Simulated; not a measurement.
## CsCaF3 (Pm-3m): zone-centre phonons and dielectric response

Perturbation theory with PBEsol on the PBEsol cell, ground state and force constants on a 6×6×6 mesh. (Simulation; spin polarisation is off.)

It is cubic, Pm-3m (No. 221); a = 4.494 Å in the conventional setting, 18.15 Å³ an atom. Cs is surrounded by 12 F at 3.18 Å; Ca is surrounded by 6 F at 2.25 Å; F is surrounded by 2 Ca at 2.25 Å and 4 Cs at 3.18 Å.

```yaml
crystal:
  lattice:
    - [4.49382, 0.00000, 0.00000]
    - [0.00000, 4.49382, 0.00000]
    - [0.00000, 0.00000, 4.49382]
  atoms:
    - { symbol: Cs, position: [0.00000, 0.00000, 0.00000] }
    - { symbol: Ca, position: [0.50000, 0.50000, 0.50000] }
    - { symbol: F, position: [0.00000, 0.50000, 0.50000] }
    - { symbol: F, position: [0.50000, 0.00000, 0.50000] }
    - { symbol: F, position: [0.50000, 0.50000, 0.00000] }
```

Optical modes without the longitudinal term:

| ω (cm⁻¹) | degeneracy | IR intensity, summed over the level ((D/Å)²/amu) |
| --- | --- | --- |
| 85 | 3 | 3.81 |
| 121 | 3 | 0.00 |
| 180 | 3 | 9.21 |
| 359 | 3 | 16.14 |

All optical modes at Γ are real, from 85 to 359 cm⁻¹ without the longitudinal term; this says nothing of other wave vectors. With the long-range field the highest mode reaches 445 cm⁻¹. Of the real levels 3 are infrared active, the strongest at 359 cm⁻¹.

The clamped-ion dielectric constant comes out as 2.41 in all directions. With the ions relaxed, ε⁰ is 9.8 in all directions. Born charges, averaged over directions: Cs +1.34, Ca +2.43, F -1.26 e.

For comparison, on the r2SCAN cell the mean ε∞ is 2.27 with r2SCAN (ground state on 6×6×6; least gap 8.05 eV), 2.36 with PBE (ground state on 6×6×6; least gap 7.20 eV).

The runs are scalar-relativistic, without spin-orbit coupling.

Run times: 8 timed runs behind this took 2.9 to 47 s of wall time each (median 9.3 s), on 2 threads of AMD EPYC 7R13 (Zen 3). Of these: PBE band structure (5 atoms), 2.9 s; r2SCAN single point (5 atoms), 4.2 s; PBEsol relaxation (5 atoms), 6.5 s; PBE relaxation (5 atoms), 6.7 s; r2SCAN relaxation (5 atoms), 12 s; PBEsol phonon run, 47 s. Launch command: `dft run input.yaml --threads 2 --pin off --max-ram 29491MiB --backend cpu --events-out ev --progress --plain --runs-dir out`. This isn't a like-for-like benchmark. The hosts were shared with other jobs. The program was a development build.
